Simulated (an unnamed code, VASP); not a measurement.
# GaSb: VASP beside the unnamed code

```xyz
2
Lattice="0.0000 3.0590 3.0590 3.0590 0.0000 3.0590 3.0590 3.0590 0.0000" Properties=species:S:1:pos:R:3 pbc="T T T"
Sb    4.5885    4.5885    4.5885
Ga    0.0000    0.0000    0.0000
```

Alike in both runs: task relaxation of cell and atoms; functional PBEsol; dispersion D3(BJ); k mesh 8 × 8 × 8; occupations fermi-dirac, width 0.05 eV; no spin polarisation.

```csv
,VASP,unnamed code
version,VASP 6.6.1,unnamed code
potentials or method,"VASP PAW PBE potentials, release 64 (Sb, Ga_d)",unnamed-code PAW
plane-wave cutoff (eV),600,420
valence electrons in the cell,18,28
```

|  | VASP | unnamed code | unnamed code less VASP |
| --- | --- | --- | --- |
| gap on the k mesh at the Fermi level, each at its own relaxed structure (eV) | 0.25 | 0.25 | -0.002 |
| relaxed volume (Å³/atom) | 27.60 | 27.56 | -0.044 |
| relaxed cell length with the largest relative difference (Å) | 4.274 | 4.272 | -0.0023 |
| energy change over the relaxation (meV/atom) | -6 | -7 | -0.6 |

The two sets of potentials don't hold the same shells in valence.

Caveats: spin-orbit coupling is left out, which moves the levels of the heavy elements; the PAW data sets were made with another functional, which shifts forces and pressure a little (VASP); the plane-wave basis is chosen anew once the cell has moved, so the energies of steps on either side of that aren't comparable (unnamed code); the PAW data sets come from PBE, with cores solved anew for the run's functional, which leaves a small shift of forces and pressure (unnamed code). As with any semilocal functional, this PBEsol gap is likely too small. A k mesh can miss the band edges.

How long it took:

- unnamed code: 16 s of wall time on 2 threads of an Intel Xeon at 2.7 GHz, started by `dft run input.yaml --threads 2 --pin off --max-ram 5632MiB --backend cpu --events-out ev --progress --plain --runs-dir out`.

Each run was timed once on a host shared with other jobs, which can slow it. The unnamed code's time covers its whole relaxation, of 5 steps. The unnamed code was a development build. These times show the scale of the cost.
